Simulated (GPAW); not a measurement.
# SrMoO3 in GPAW: convergence with plane-wave cutoff (eV)

The system is SrMoO3.

```xyz
5
Lattice="4.0806 0.0000 0.0000 0.0000 4.0806 0.0000 0.0000 0.0000 4.0806" Properties=species:S:1:pos:R:3 pbc="T T T"
Mo    0.0000    0.0000    0.0000
Sr    2.0403    2.0403    2.0403
O     0.0000    0.0000    2.0403
O     0.0000    2.0403    0.0000
O     2.0403    0.0000    0.0000
```

The cell is a database's computed one.

```yaml
Program: GPAW 26.7.0
Task: convergence study
Functional: PBE
Potentials_or_basis: GPAW PAW data sets (gpaw-data 1.2.1)
Cutoff: 300 eV
Basis: pw
k_mesh: 5 × 5 × 5
Occupations: fermi-dirac, width 0.05 eV
Spin: no spin polarisation
```

These are the settings of the first run; the series varies plane-wave cutoff (eV), with any setting tied to it.

Hardware: 1 thread of Arm Neoverse V1 (shared host).

Q: The values tried are 300, 350, 400, 500, 600, 700, 800, 1000, 1200, loosest first. From which on does the energy stay within 1 meV/atom of the tightest run that finished?

A: From 800 on.

| plane-wave cutoff (eV) | energy less the tightest run, at zero smearing (meV/atom) | pressure (GPa) | SCF cycles | CPU time (s) | peak memory (GiB) |
| --- | --- | --- | --- | --- | --- |
| 300 | 4251.24 | -136.05 | 11 | 11 | 0.14 |
| 350 | 2197.92 | -90.75 | 11 | 12 | 0.15 |
| 400 | 1101.04 | -58.52 | 10 | 11 | 0.15 |
| 500 | 257.48 | -25.51 | 11 | 19 | 0.17 |
| 600 | 51.44 | -14.31 | 11 | 20 | 0.17 |
| 700 | 7.68 | -11.00 | 11 | 21 | 0.18 |
| 800 | 0.99 | -10.27 | 11 | 29 | 0.2 |
| 1000 | 0.34 | -10.17 | 11 | 39 | 0.23 |
| 1200 | 0.00 | -10.17 | 11 | 57 | 0.28 |

Against the tightest run, the pressure stays within 0.1 GPa from 800 on. The tightest run that finished is the yardstick and may itself not be fully converged.
